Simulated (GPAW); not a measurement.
The system is GaAs.

```
As Ga
1.0
     3.99359    0.00000    0.00000
    -1.99680    3.45855    0.00000
     0.00000    0.00000    6.58611
As Ga
2 2
Direct
  0.66667 0.33333 0.87402
  0.33333 0.66667 0.37402
  0.66667 0.33333 0.49998
  0.33333 0.66667 0.99998
```

Measurements of this composition are mostly on another form, of space group No. 216.

Base run:

| Item | Value |
| --- | --- |
| Program | GPAW 26.7.0 |
| Functional | BLYP |
| Potentials or basis | PAW data sets generated in the run's folder for this functional |
| Cutoff | 600 eV |
| Basis | pw |
| k mesh | 6 × 6 × 3 |
| Occupations | fermi-dirac, width 0.05 eV |
| Spin | spin-orbit coupling, no magnetisation |

Its results: band gap on the k mesh 0.26 eV, direct; pressure 7.1 GPa; largest force 0.031 eV/Å.

**Question.** The run is repeated on the same cell with these changes: functional from BLYP to AM05; spin axis theta (degrees) from 54.7 to 90. What comes out?

**Answer.** Band gap on the k mesh 0.40 eV, direct; pressure 1.1 GPa; largest force 0.013 eV/Å.

Caveats: spin-orbit coupling was added after a scalar SCF, so levels and gaps hold it while energy, forces, pressure and moments don't; this program's spin-orbit splittings come out too wide for heavy elements.

Wall time of the runs with 4 atoms in the input: BLYP band structure, 28 s; AM05 band structure, 32 s. They ran on one thread of AMD EPYC 9R45 (Zen 5). The times give a sense of scale, and aren't a controlled comparison. The hosts were shared with other jobs, which can slow a run.
